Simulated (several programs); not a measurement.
## What each method gives for KAlMo2O8 (P-3m1)

A 12-atom cell of KAlMo2O8 (P-3m1) from a materials database, relaxed with r2SCAN in the unnamed code, was computed with several methods. Space group P-3m1 (No. 164), trigonal; conventional cell a = 5.554 Å, c = 7.018 Å, 15.62 Å³ an atom. Around K lie 12 O at 2.83–3.21 Å; around Al lie 6 O at 1.89 Å; around Mo lie 4 O at 1.72–1.78 Å; around O lie 1 Mo at 1.78 Å and 1 Al at 1.89 Å and 1 K at 2.83 Å; around O lie 1 Mo at 1.72 Å and 3 K at 3.21 Å. Calculated for a static, non-magnetic cell.

```cif
data_structure
_symmetry_space_group_name_H-M 'P-3m1'
_symmetry_Int_Tables_number 164
_cell_length_a 5.5542
_cell_length_b 5.5542
_cell_length_c 7.0180
_cell_angle_alpha 90.000
_cell_angle_beta 90.000
_cell_angle_gamma 120.000
_cell_volume 187.49
loop_
_atom_site_label
_atom_site_type_symbol
_atom_site_symmetry_multiplicity
_atom_site_Wyckoff_symbol
_atom_site_fract_x
_atom_site_fract_y
_atom_site_fract_z
_atom_site_occupancy
K1 K 1 b 0.00000 0.00000 0.50000 1
Al1 Al 1 a 0.00000 0.00000 0.00000 1
Mo1 Mo 2 d 0.66667 0.33333 0.23837 1
O1 O 6 i 0.15795 0.84205 0.84088 1
O2 O 2 d 0.66667 0.33333 0.48376 1
```

Gaps and times are for a single point on this cell; volume and bulk modulus come from each method's own relaxation or energy curve at fixed shape, which is too stiff where a cell has free coordinates or axes. Times are rough, from shared hosts (Arm Neoverse N1; Intel Xeon Platinum 8375C CPU @ 2.90GHz), and each method has its own mesh and cell size. A double dagger marks a value from a curve with shape and coordinates held. A star marks a curve whose lowest point is an end point. PM6 (MOPAC), PM7 (MOPAC), GFN1-xTB (tblite), GFN2-xTB (tblite) treat a cluster of cells at its zone centre, which samples few k points: where these miss a band edge, the gap comes out too large for that reason alone. Gaps from k meshes are read at a limited set of points (mesh, symmetry points, PBE's band edges), so each method's own least gap may be somewhat smaller. xTB and the PM methods were fitted mostly to molecules, and can miss a solid's gap by electronvolts. Minimal bases can be far off for gaps. Times of the plane-wave ladder aren't listed, since it ran on unlike processors and cards. GLLB-SC's gap includes the derivative discontinuity. d marks a direct gap, i an indirect one (no mark: not told apart), a dash a value that wasn't computed or didn't pass its checks.

| method | kind | gap (eV) | own volume (Å³/atom) | bulk modulus (GPa) | atoms computed | processor time |
| --- | --- | --- | --- | --- | --- | --- |
| PBEsol | semilocal | – | 15.75 | – | 12 | – |
| light PBE (260 eV and a coarse mesh) | light plane-wave | 4.02 i | – | – | 12 | 3.7 s |
| GFN1-xTB (tblite) | tight binding | 5.05 | – | – | cluster | – |
| GFN2-xTB (tblite) | tight binding | 1.47 | 14.73‡ | 95‡ | cluster | – |
| PM7 (MOPAC) | semi-empirical | 10.73 | 17.28*‡ | 204*‡ | cluster | – |
| PBE | semilocal | 3.99 d | 16.70 | 134‡ | 12 | – |
| PM6 (MOPAC) | semi-empirical | 8.37 | – | – | cluster | – |
| LDA | semilocal | 3.94 d | 14.75 | – | 12 | – |
| r2SCAN | semilocal | 4.36 d | 15.62 | 154‡ | 12 | – |
| PBE/SZV (CP2K) | small basis | 3.36 i | 17.37*‡ | 123*‡ | 12 | – |
| GLLB-SC (GPAW) | model potential | 6.11 | – | – | 12 | – |
| PBE/DZVP (CP2K) | small basis | 3.92 d | 16.12‡ | 139‡ | 12 | – |
| PBE+SOC | semilocal | 3.98 d | – | – | 12 | – |
| PBE0 | hybrid | 6.20 d | – | – | 12 | – |
| HSE06 | hybrid | 5.42 d | – | – | 12 | – |
| Hartree-Fock | exact exchange | 13.75 d | – | – | 12 | – |
| DDH-PBE0 | hybrid | 6.89 d | – | – | 12 | – |

Against HSE06 (5.42 eV) and with closed or daggered gaps left aside, the nearest gap at the points sampled is that of GFN1-xTB (tblite) (-0.37 eV) and the farthest that of Hartree-Fock (+8.33 eV). HSE06 is only a yardstick of convenience: for gaps this wide it usually falls short of measured ones, so a larger value can be the better one.

Volumes against r2SCAN's: PBEsol +0.8 %, PBE +6.9 %, LDA -5.6 %.

Only the rows marked +SOC include spin-orbit coupling.
